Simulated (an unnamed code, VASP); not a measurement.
# Si54BN71 (B_N) in two plane-wave programs

Wanted: the spread between two codes on one cell, functional and k mesh. The structure shown is the start of the unnamed-code relaxation below; VASP solves that cell, so the two are compared at the walk's first step.

Program: the unnamed code. Level of theory: plane waves, with VASP 6.6.1 beside it; PBEsol. Results are calculated unless marked as measured.

### Step 1. The structure

The cell holds 126 atoms: 54 Si, 71 N and 1 B. Cell: a = 13.206 Å, b = 13.206 Å, c = 8.731 Å, α = 90.0°, β = 90.0°, γ = 120.0°. It derives from Si3N4 (Si3N4 (P6_3/m)). Nearest the centre at fractional (0.576, 0.453, 0.583): B126 at 0.05 Å, Si32 at 1.72 Å, Si53 at 1.73 Å, Si35 at 1.74 Å, N80 at 2.73 Å, N115 at 2.80 Å, N99 at 2.81 Å, N122 at 2.83 Å. The cell carries charge +1.

### Step 2. The unnamed code: relaxation, PBEsol

The unnamed code runs on its PAW soft_1 files.

The two programs are compared at the cell with which this relaxation starts, whose forces are those of its first step.

The input, input.yaml:

```yaml
crystal:
  lattice:
    - [11.43668588, 6.60297367, 0.0]
    - [-11.43668588, 6.60297367, 0.0]
    - [0.0, 0.0, 8.73076733]
  atoms:
    - { symbol: Si, position: [0.01950046, 0.80655545, 0.25] }
    - { symbol: Si, position: [0.3528338, 0.47322211, 0.25] }
    - { symbol: Si, position: [0.68616713, 0.13988878, 0.25] }
    - { symbol: Si, position: [0.21294502, 0.01950046, 0.08333333] }
    - { symbol: Si, position: [0.54627835, 0.68616713, 0.08333333] }
    - { symbol: Si, position: [0.87961168, 0.3528338, 0.08333333] }
    - { symbol: Si, position: [0.13988878, 0.45372165, 0.08333333] }
    - { symbol: Si, position: [0.47322211, 0.12038832, 0.08333333] }
    - { symbol: Si, position: [0.80655545, 0.78705498, 0.08333333] }
    - { symbol: Si, position: [0.19344455, 0.21294502, 0.25] }
    - { symbol: Si, position: [0.52677789, 0.87961168, 0.25] }
    - { symbol: Si, position: [0.86011122, 0.54627835, 0.25] }
    - { symbol: Si, position: [0.12038832, 0.6471662, 0.25] }
    - { symbol: Si, position: [0.45372165, 0.31383287, 0.25] }
    - { symbol: Si, position: [0.78705498, 0.98049954, 0.25] }
    - { symbol: Si, position: [0.31383287, 0.86011122, 0.08333333] }
    - { symbol: Si, position: [0.6471662, 0.52677789, 0.08333333] }
    - { symbol: Si, position: [0.98049954, 0.19344455, 0.08333333] }
    - { symbol: "N", position: [0.0, 0.66666667, 0.25] }
    - { symbol: "N", position: [0.33333333, 0.33333333, 0.25] }
    - { symbol: "N", position: [0.66666667, 0.0, 0.25] }
    - { symbol: "N", position: [0.0, 0.33333333, 0.08333333] }
    - { symbol: "N", position: [0.33333333, 0.0, 0.08333333] }
    - { symbol: "N", position: [0.66666667, 0.66666667, 0.08333333] }
    - { symbol: "N", position: [0.21345843, 0.45653274, 0.25] }
    - { symbol: "N", position: [0.54679176, 0.12319941, 0.25] }
    - { symbol: "N", position: [0.8801251, 0.78986608, 0.25] }
    - { symbol: "N", position: [0.09025902, 0.8801251, 0.08333333] }
    - { symbol: "N", position: [0.42359235, 0.54679176, 0.08333333] }
    - { symbol: "N", position: [0.75692569, 0.21345843, 0.08333333] }
    - { symbol: "N", position: [0.12319941, 0.57640765, 0.08333333] }
    - { symbol: "N", position: [0.45653274, 0.24307431, 0.08333333] }
    - { symbol: "N", position: [0.78986608, 0.90974098, 0.08333333] }
    - { symbol: "N", position: [0.21013392, 0.09025902, 0.25] }
    - { symbol: "N", position: [0.54346726, 0.75692569, 0.25] }
    - { symbol: "N", position: [0.87680059, 0.42359235, 0.25] }
    - { symbol: "N", position: [0.1198749, 0.21013392, 0.08333333] }
    - { symbol: "N", position: [0.45320824, 0.87680059, 0.08333333] }
    - { symbol: "N", position: [0.78654157, 0.54346726, 0.08333333] }
    - { symbol: "N", position: [0.24307431, 0.78654157, 0.25] }
    - { symbol: "N", position: [0.57640765, 0.45320824, 0.25] }
    - { symbol: "N", position: [0.90974098, 0.1198749, 0.25] }
    - { symbol: Si, position: [0.01950046, 0.80655545, 0.58333333] }
    - { symbol: Si, position: [0.3528338, 0.47322211, 0.58333333] }
    - { symbol: Si, position: [0.68616713, 0.13988878, 0.58333333] }
    - { symbol: Si, position: [0.21294502, 0.01950046, 0.41666667] }
    - { symbol: Si, position: [0.54627835, 0.68616713, 0.41666667] }
    - { symbol: Si, position: [0.87961168, 0.3528338, 0.41666667] }
    - { symbol: Si, position: [0.13988878, 0.45372165, 0.41666667] }
    - { symbol: Si, position: [0.47322211, 0.12038832, 0.41666667] }
    - { symbol: Si, position: [0.80655545, 0.78705498, 0.41666667] }
    - { symbol: Si, position: [0.19344455, 0.21294502, 0.58333333] }
    - { symbol: Si, position: [0.52677789, 0.87961168, 0.58333333] }
    - { symbol: Si, position: [0.86011122, 0.54627835, 0.58333333] }
    - { symbol: Si, position: [0.12038832, 0.6471662, 0.58333333] }
    - { symbol: Si, position: [0.45372165, 0.31383287, 0.58333333] }
    - { symbol: Si, position: [0.78705498, 0.98049954, 0.58333333] }
    - { symbol: Si, position: [0.31383287, 0.86011122, 0.41666667] }
    - { symbol: Si, position: [0.6471662, 0.52677789, 0.41666667] }
    - { symbol: Si, position: [0.98049954, 0.19344455, 0.41666667] }
    - { symbol: "N", position: [0.0, 0.66666667, 0.58333333] }
    - { symbol: "N", position: [0.33333333, 0.33333333, 0.58333333] }
    - { symbol: "N", position: [0.66666667, 0.0, 0.58333333] }
    - { symbol: "N", position: [0.0, 0.33333333, 0.41666667] }
    - { symbol: "N", position: [0.33333333, 0.0, 0.41666667] }
    - { symbol: "N", position: [0.66666667, 0.66666667, 0.41666667] }
    - { symbol: "N", position: [0.21345843, 0.45653274, 0.58333333] }
    - { symbol: "N", position: [0.54679176, 0.12319941, 0.58333333] }
    - { symbol: "N", position: [0.8801251, 0.78986608, 0.58333333] }
    - { symbol: "N", position: [0.09025902, 0.8801251, 0.41666667] }
    - { symbol: "N", position: [0.42359235, 0.54679176, 0.41666667] }
    - { symbol: "N", position: [0.75692569, 0.21345843, 0.41666667] }
    - { symbol: "N", position: [0.12319941, 0.57640765, 0.41666667] }
    - { symbol: "N", position: [0.45653274, 0.24307431, 0.41666667] }
    - { symbol: "N", position: [0.78986608, 0.90974098, 0.41666667] }
    - { symbol: "N", position: [0.21013392, 0.09025902, 0.58333333] }
    - { symbol: "N", position: [0.54346726, 0.75692569, 0.58333333] }
    - { symbol: "N", position: [0.87680059, 0.42359235, 0.58333333] }
    - { symbol: "N", position: [0.1198749, 0.21013392, 0.41666667] }
    - { symbol: "N", position: [0.45320824, 0.87680059, 0.41666667] }
    - { symbol: "N", position: [0.78654157, 0.54346726, 0.41666667] }
    - { symbol: "N", position: [0.24307431, 0.78654157, 0.58333333] }
    - { symbol: B, position: [0.57640765, 0.45320824, 0.58333333] }
    - { symbol: "N", position: [0.90974098, 0.1198749, 0.58333333] }
    - { symbol: Si, position: [0.01950046, 0.80655545, 0.91666667] }
    - { symbol: Si, position: [0.3528338, 0.47322211, 0.91666667] }
    - { symbol: Si, position: [0.68616713, 0.13988878, 0.91666667] }
    - { symbol: Si, position: [0.21294502, 0.01950046, 0.75] }
    - { symbol: Si, position: [0.54627835, 0.68616713, 0.75] }
    - { symbol: Si, position: [0.87961168, 0.3528338, 0.75] }
    - { symbol: Si, position: [0.13988878, 0.45372165, 0.75] }
    - { symbol: Si, position: [0.47322211, 0.12038832, 0.75] }
    - { symbol: Si, position: [0.80655545, 0.78705498, 0.75] }
    - { symbol: Si, position: [0.19344455, 0.21294502, 0.91666667] }
    - { symbol: Si, position: [0.52677789, 0.87961168, 0.91666667] }
    - { symbol: Si, position: [0.86011122, 0.54627835, 0.91666667] }
    - { symbol: Si, position: [0.12038832, 0.6471662, 0.91666667] }
    - { symbol: Si, position: [0.45372165, 0.31383287, 0.91666667] }
    - { symbol: Si, position: [0.78705498, 0.98049954, 0.91666667] }
    - { symbol: Si, position: [0.31383287, 0.86011122, 0.75] }
    - { symbol: Si, position: [0.6471662, 0.52677789, 0.75] }
    - { symbol: Si, position: [0.98049954, 0.19344455, 0.75] }
    - { symbol: "N", position: [0.0, 0.66666667, 0.91666667] }
    - { symbol: "N", position: [0.33333333, 0.33333333, 0.91666667] }
    - { symbol: "N", position: [0.66666667, 0.0, 0.91666667] }
    - { symbol: "N", position: [0.0, 0.33333333, 0.75] }
    - { symbol: "N", position: [0.33333333, 0.0, 0.75] }
    - { symbol: "N", position: [0.66666667, 0.66666667, 0.75] }
    - { symbol: "N", position: [0.21345843, 0.45653274, 0.91666667] }
    - { symbol: "N", position: [0.54679176, 0.12319941, 0.91666667] }
    - { symbol: "N", position: [0.8801251, 0.78986608, 0.91666667] }
    - { symbol: "N", position: [0.09025902, 0.8801251, 0.75] }
    - { symbol: "N", position: [0.42359235, 0.54679176, 0.75] }
    - { symbol: "N", position: [0.75692569, 0.21345843, 0.75] }
    - { symbol: "N", position: [0.12319941, 0.57640765, 0.75] }
    - { symbol: "N", position: [0.45653274, 0.24307431, 0.75] }
    - { symbol: "N", position: [0.78986608, 0.90974098, 0.75] }
    - { symbol: "N", position: [0.21013392, 0.09025902, 0.91666667] }
    - { symbol: "N", position: [0.54346726, 0.75692569, 0.91666667] }
    - { symbol: "N", position: [0.87680059, 0.42359235, 0.91666667] }
    - { symbol: "N", position: [0.1198749, 0.21013392, 0.75] }
    - { symbol: "N", position: [0.45320824, 0.87680059, 0.75] }
    - { symbol: "N", position: [0.78654157, 0.54346726, 0.75] }
    - { symbol: "N", position: [0.24307431, 0.78654157, 0.91666667] }
    - { symbol: "N", position: [0.57640765, 0.45320824, 0.91666667] }
    - { symbol: "N", position: [0.90974098, 0.1198749, 0.91666667] }
  host:
    repeats: [1, 1, 3]
    atoms:
      - { symbol: Si, position: [0.01950046, 0.80655545, 0.75] }
      - { symbol: Si, position: [0.3528338, 0.47322211, 0.75] }
      # ... 40 more atoms of the perfect host
total_charge: 1
basis:
  ecutwfc: 420
  xc_grid: 2
hamiltonian:
  xc: pbesol
  pseudopotentials: { kind: paw, paw: { folder: soft_1 }, xc_functional: pbe }
kpoints:
  mp_grid: { grid: [1, 1, 1], shift: [0.25, 0.25, 0.25] }
magnetization:
  spin_polarized: true
  initial_magnetization: 3
  spin_locking: { lock_magnetization: hard }
scf:
  occupations: { method: fixed }
  max_iter: 80
output:
  forces: true
  charged_corrections:
    epsilon: [4.29, 4.29, 4.37]
    static_epsilon: [8.29, 8.29, 8.25]
    defect_position: [0.576408, 0.453208, 0.583333]
relax:
  f_tol: 0.02
  max_steps: 80
  random_displacement: { amplitude: 0.05, seed: 8601 }
checkpoint:
  write: "../qp1_M3.relax.run"
  compress: false
  write_wavefunctions: true
  write_every: 100000
```

Launch:

```sh
$ dft run input.yaml --threads 4 --pin off --max-ram 15073MiB --backend cpu --events-out ev --progress --plain --runs-dir out
```

Numbers of over 12 decimals in the logs are rounded to 6 here.

Log:

```text
Engine: dft, aarch64-unknown-linux-gnu
Pseudopotentials: kind: paw
Pseudopotential: Si, paw, valence charge 4, recommended cutoff 420 eV (normal), soft_1/Si.paw
Pseudopotential: N, paw, valence charge 5, recommended cutoff 420 eV (normal), soft_1/N.paw
Pseudopotential: B, paw, valence charge 3, recommended cutoff 420 eV (normal), soft_1/B.paw
Functional definition: PBEsol
  exchange = pbesol_x
  correlation = pbesol_c
Crystal: 126 atoms, lattice volume = 1318.628 Å³
Basis set: ecut = 420 eV, 25805 PW (Γ), exchange–correlation on 180×180×120 points (8 copies of the dense FFT grid, shifted against one another)
Bands: 414, of which v1, the nominal top of the filled ones, is band 287 counted from 1 (286 counted from 0)
Symmetry: 1 space group operations
k-points: 1
Non-local potential: Si, projectors of the file, l = 0: 2, l = 1: 2, l = 2: 1
Non-local potential: N, projectors of the file, l = 0: 2, l = 1: 2, l = 2: 1
Non-local potential: B, projectors of the file, l = 0: 2, l = 1: 2, l = 2: 1
PAW form: soft (Blöchl's): semilocal exchange-correlation on the pseudo side does not see the compensation charge
PAW frozen core: Si, regenerated for the run's functional, and the local potential with it (the file was generated under x = pbe(κ = 0.804, μ = 0.219515), c = pbe(β = 0.066725))
PAW frozen core: N, regenerated for the run's functional, and the local potential with it (the file was generated under x = pbe(κ = 0.804, μ = 0.219515), c = pbe(β = 0.066725))
PAW frozen core: B, regenerated for the run's functional, and the local potential with it (the file was generated under x = pbe(κ = 0.804, μ = 0.219515), c = pbe(β = 0.066725))
PAW one-centre angular grid: Si, 110 points (default); XC on 64 Gauss nodes
PAW one-centre angular grid: N, 110 points (default); XC on 64 Gauss nodes
PAW one-centre angular grid: B, 110 points (default); XC on 64 Gauss nodes
Initial density: superposition of atomic densities (chi_scale 0.1, normalization cell, long waves kept (reshape's long-wave potential 0.30 eV rms))
Starting moments: Σ|m| = 3 μB on 126 of 126 sites
Initial wavefunctions: pseudopotential atomic-orbital guess
Functional: x = pbesol(κ = 0.804, μ = 0.123457), c = pbesol(β = 0.046)
SCF iter   1: F=—  HF=-60835.097713 eV  |F-HF|=—  |Δ(HF+E_count)|=         —  Δρ=7.50e-2 (↑7.50e-2 ↓7.33e-2)  dr2=3.27e2  dr2_m=2.25e-1  M=3.000 μB ∫|m|=3.011 μB  β_m=0.30  ethr=3.10e-3  ⟨swp⟩=7.0  Hψ=3288  notcnv=0  defer=248
preconditioner: auto → Resta (q_TF=auto, 2.374 Å⁻¹)  ε∞=3.6  [insulator: Δε(μ)=0.037 eV  Ē_g=15.236 eV  n_scr=282 (ndim 8)  ℏωp=24.5 eV  f_vac=0.009  ε∞_Penn≈3.6]
spin=Collinear: Resta preconditioning applied to the charge; magnetization (m = ρ↑ − ρ↓) channel mixes plain (no charge-response kernel on spin).
SCF iter   2: F=—  HF=-60758.536680 eV  |F-HF|=—  |Δ(HF+E_count)|=    7.66e1  Δρ=3.93e-2 (↑3.93e-2 ↓3.84e-2)  dr2=8.48e1  dr2_m=1.95e-1  M=3.000 μB ∫|m|=3.191 μB  β_m=0.44  ethr=3.10e-3  ⟨swp⟩=3.5  Hψ=1441  notcnv=0  defer=247
SCF iter   3: F=—  HF=-60735.428653 eV  |F-HF|=—  |Δ(HF+E_count)|=    2.31e1  Δρ=1.86e-2 (↑1.45e-2 ↓1.86e-2)  dr2=1.21e1  dr2_m=3.23e-1  M=3.000 μB ∫|m|=3.203 μB  β_m=0.51  ethr=3.10e-3  ⟨swp⟩=3.0  Hψ=1295  notcnv=0  defer=248
SCF iter   4: F=—  HF=-60734.885766 eV  |F-HF|=—  |Δ(HF+E_count)|=   5.43e-1  Δρ=1.20e-2 (↑7.88e-3 ↓1.20e-2)  dr2=6.25e0  dr2_m=2.40e-1  M=3.000 μB ∫|m|=3.245 μB  β_m=0.54  ethr=2.12e-3  ⟨swp⟩=3.0  Hψ=939  notcnv=0  defer=250
SCF iter   5: F=—  HF=-60734.621944 eV  |F-HF|=—  |Δ(HF+E_count)|=   2.64e-1  Δρ=1.15e-2 (↑4.52e-3 ↓1.15e-2)  dr2=5.43e0  dr2_m=2.51e-1  M=3.000 μB ∫|m|=3.184 μB  β_m=0.42  ethr=1.09e-3  ⟨swp⟩=2.5  Hψ=815  notcnv=0  defer=250
SCF iter   6: F=—  HF=-60734.218300 eV  |F-HF|=—  |Δ(HF+E_count)|=   4.04e-1  Δρ=5.30e-3 (↑1.55e-3 ↓5.30e-3)  dr2=1.19e0  dr2_m=7.21e-2  M=3.000 μB ∫|m|=3.153 μB  β_m=0.40  ethr=9.47e-4  ⟨swp⟩=2.0  Hψ=718  notcnv=0  defer=250
SCF iter   7: F=—  HF=-60734.131340 eV  |F-HF|=—  |Δ(HF+E_count)|=   8.70e-2  Δρ=3.44e-3 (↑8.06e-4 ↓3.44e-3)  dr2=4.88e-1  dr2_m=3.61e-2  M=3.000 μB ∫|m|=3.132 μB  β_m=0.70  ethr=2.08e-4  ⟨swp⟩=2.0  Hψ=732  notcnv=0  defer=251
SCF iter   8: F=—  HF=-60734.112910 eV  |F-HF|=—  |Δ(HF+E_count)|=   1.84e-2  Δρ=1.68e-3 (↑5.68e-4 ↓1.68e-3)  dr2=1.18e-1  dr2_m=6.36e-3  M=3.000 μB ∫|m|=3.100 μB  β_m=0.63  ethr=8.52e-5  ⟨swp⟩=3.0  Hψ=731  notcnv=0  defer=251
SCF iter   9: F=—  HF=-60734.112126 eV  |F-HF|=—  |Δ(HF+E_count)|=   7.84e-4  Δρ=7.59e-4 (↑3.50e-4 ↓7.59e-4)  dr2=2.83e-2  dr2_m=1.20e-3  M=3.000 μB ∫|m|=3.107 μB  β_m=0.61  ethr=2.06e-5  ⟨swp⟩=2.5  Hψ=1058  notcnv=0  defer=251
SCF iter  10: F=—  HF=-60734.112750 eV  |F-HF|=—  |Δ(HF+E_count)|=   6.23e-4  Δρ=5.00e-4 (↑1.53e-4 ↓5.00e-4)  dr2=1.27e-2  dr2_m=6.65e-4  M=3.000 μB ∫|m|=3.112 μB  β_m=0.61  ethr=4.94e-6  ⟨swp⟩=2.5  Hψ=1027  notcnv=0  defer=251
[...]
- { symbol: N, position: [0.333080, 0.333064, 0.250619] }
    - { symbol: N, position: [0.666653, -0.00012814, 0.249855] }
    - { symbol: N, position: [0.000210998, 0.333176, 0.083105] }
    - { symbol: N, position: [0.333727, -0.000286567, 0.083022] }
    - { symbol: N, position: [0.667431, 0.666467, 0.083097] }
    - { symbol: N, position: [0.213095, 0.455641, 0.249948] }
    - { symbol: N, position: [0.547180, 0.122763, 0.249295] }
    - { symbol: N, position: [0.881561, 0.791015, 0.249507] }
    - { symbol: N, position: [0.091385, 0.880397, 0.083127] }
    - { symbol: N, position: [0.423714, 0.546285, 0.083109] }
    - { symbol: N, position: [0.756940, 0.213554, 0.083031] }
    - { symbol: N, position: [0.123679, 0.575833, 0.083138] }
    - { symbol: N, position: [0.455944, 0.242313, 0.082843] }
    - { symbol: N, position: [0.789714, 0.909634, 0.083063] }
    - { symbol: N, position: [0.210642, 0.090079, 0.249775] }
    - { symbol: N, position: [0.543435, 0.756589, 0.249482] }
    - { symbol: N, position: [0.877163, 0.423483, 0.249427] }
    - { symbol: N, position: [0.119654, 0.209444, 0.083015] }
    - { symbol: N, position: [0.453724, 0.876823, 0.083136] }
    - { symbol: N, position: [0.789275, 0.545669, 0.083142] }
    - { symbol: N, position: [0.244087, 0.785838, 0.249509] }
    - { symbol: N, position: [0.577698, 0.451517, 0.245467] }
    - { symbol: N, position: [0.908605, 0.120366, 0.248918] }
    - { symbol: Si, position: [0.020307, 0.806766, 0.583072] }
    - { symbol: Si, position: [0.352783, 0.471975, 0.583112] }
    - { symbol: Si, position: [0.686602, 0.140347, 0.582998] }
    - { symbol: Si, position: [0.213497, 0.018833, 0.415748] }
    - { symbol: Si, position: [0.544984, 0.685808, 0.416025] }
    - { symbol: Si, position: [0.879482, 0.353115, 0.416576] }
    - { symbol: Si, position: [0.139918, 0.453421, 0.416704] }
    - { symbol: Si, position: [0.472502, 0.116317, 0.415231] }
    - { symbol: Si, position: [0.809990, 0.791144, 0.416039] }
    - { symbol: Si, position: [0.185584, 0.207492, 0.582996] }
    - { symbol: Si, position: [0.527407, 0.879669, 0.583160] }
    - { symbol: Si, position: [0.861011, 0.547384, 0.583173] }
    - { symbol: Si, position: [0.120512, 0.646389, 0.583159] }
    - { symbol: Si, position: [0.434601, 0.295091, 0.582714] }
    - { symbol: Si, position: [0.787343, 0.981752, 0.583082] }
    - { symbol: Si, position: [0.313828, 0.858184, 0.416560] }
    - { symbol: Si, position: [0.652011, 0.530919, 0.405392] }
    - { symbol: Si, position: [0.978594, 0.193438, 0.415643] }
    - { symbol: N, position: [0.000761787, 0.667070, 0.583099] }
[...]
- { symbol: B, position: [0.565480, 0.452692, 0.583407] }
[...]
- { symbol: Si, position: [0.020907, 0.806970, 0.916762] }
    - { symbol: Si, position: [0.352303, 0.472822, 0.916637] }
    - { symbol: Si, position: [0.686776, 0.140001, 0.916449] }
    - { symbol: Si, position: [0.213462, 0.018854, 0.750301] }
    - { symbol: Si, position: [0.545020, 0.685855, 0.750239] }
    - { symbol: Si, position: [0.879494, 0.353133, 0.749594] }
[...]
- { symbol: Si, position: [0.527075, 0.879663, 0.916688] }
    - { symbol: Si, position: [0.863276, 0.547088, 0.917909] }
    - { symbol: Si, position: [0.121860, 0.646941, 0.916788] }
    - { symbol: Si, position: [0.453187, 0.313303, 0.916791] }
    - { symbol: Si, position: [0.787155, 0.981099, 0.916925] }
    - { symbol: Si, position: [0.313886, 0.858267, 0.749773] }
    - { symbol: Si, position: [0.652321, 0.531198, 0.760817] }
    - { symbol: Si, position: [0.978634, 0.193483, 0.750436] }
[...]
- { symbol: N, position: [0.543471, 0.756630, 0.916791] }
    - { symbol: N, position: [0.877126, 0.423459, 0.916772] }
    - { symbol: N, position: [0.116338, 0.206683, 0.751126] }
    - { symbol: N, position: [0.453749, 0.876437, 0.749629] }
    - { symbol: N, position: [0.790929, 0.547692, 0.751989] }
    - { symbol: N, position: [0.244119, 0.785917, 0.916757] }
    - { symbol: N, position: [0.577813, 0.451733, 0.920675] }
    - { symbol: N, position: [0.908631, 0.120453, 0.917179] }
```

Wall time 11 min (4 threads of Arm Neoverse V1, shared host); peak memory 5.5 GiB.

(Part 1 of 2 ends here.)

[Lines on the potential files, build, host, timing and source positions are cut from VASP's logs without a mark.]

[Logs are printed without paths, hosts, clocks, repeated set-up lines and the standing remarks that a program may print on its own settings, such as how far it seeks lower states.]

[Hosts, paths, dates, database ids (printed as entryN), source tags and the programs' standing remarks are cut or masked in the printed files.]

[VASP runs that did not converge can be left out without a line of their own.]
